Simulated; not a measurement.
How fast does Na move in AlN?

Method: DFT PBE, scalar-relativistic, plane waves, PAW. Run with 420 eV cutoff, 2×2×2 k-mesh, Gaussian smearing of 0.02 eV, no spin polarisation.

Host crystal, relaxed:

```
Al N
1.0
     3.13021    0.00000    0.00000
    -1.56510    2.71084    0.00000
     0.00000    0.00000    5.01804
Al N
2 2
Direct
  0.66667 0.33333 0.49923
  0.33333 0.66667 0.99923
  0.66667 0.33333 0.88077
  0.33333 0.66667 0.38077
```

In a supercell of 32 host sites with charge +1, interstitial Na hops to an equivalent place, moving 2.51 Å. Climbing-image nudged elastic band at fixed cell; the order of the saddle wasn't checked, and the small cell leaves errors of about a tenth of an eV.

```csv
image,path (Å),E − E(0) (eV)
0,0.00,0.000
1,0.44,0.800
2,0.89,2.443
3,1.33,3.279
4,1.78,2.404
5,2.22,0.740
6,2.67,0.000
```

**Question.** What are the barriers forward and back, and what attempt frequency does the shape suggest?

**Answer.** Forward 3.28 eV, back 3.28 eV, the ends being level. For a sinusoidal profile E_b sin²(πx/l), with the Na atom alone moving, ν = (1/l)√(E_b/2m) = 1.0×10¹³ s⁻¹, within an order of magnitude of the customary 10¹³ s⁻¹; a true prefactor needs the vibrations at the minimum and at the saddle.

**Question.** With ν = 10¹³ s⁻¹, give the forward jump rate along this one path, the wait 1/k for that jump, the diffusivity D ≈ l²k and the distance √(Dt) covered in an hour at 300, 600 and 1000 K, taking the host as solid throughout.

**Answer.** k = ν exp(−E_b/k_BT):
| T (K) | k (1/s) | wait (s) | D (cm²/s) | √(Dt) in 1 h (nm) |
| --- | --- | --- | --- | --- |
| 300 | 8.2×10⁻⁴³ | 1.2×10⁴² | 5.2×10⁻⁵⁸ | 1.4×10⁻²⁰ |
| 600 | 2.9×10⁻¹⁵ | 3.5×10¹⁴ | 1.8×10⁻³⁰ | 8.1×10⁻⁷ |
| 1000 | 3.0×10⁻⁴ | 3357 | 1.9×10⁻¹⁹ | 0.26 |

D = l²k holds for six equivalent jumps in three dimensions (z l²k/6) and is a scale otherwise. Long-range transport needs a connected net of such jumps, and traps slow it. D is that of an interstitial already there. An error of 0.1 eV in the barrier changes k by a factor of 48 at 300 K and 3.2 at 1000 K.

Cost: 1 run of about 5 core-minutes, on Intel Xeon Platinum 8488C (Sapphire Rapids) (shared hosts).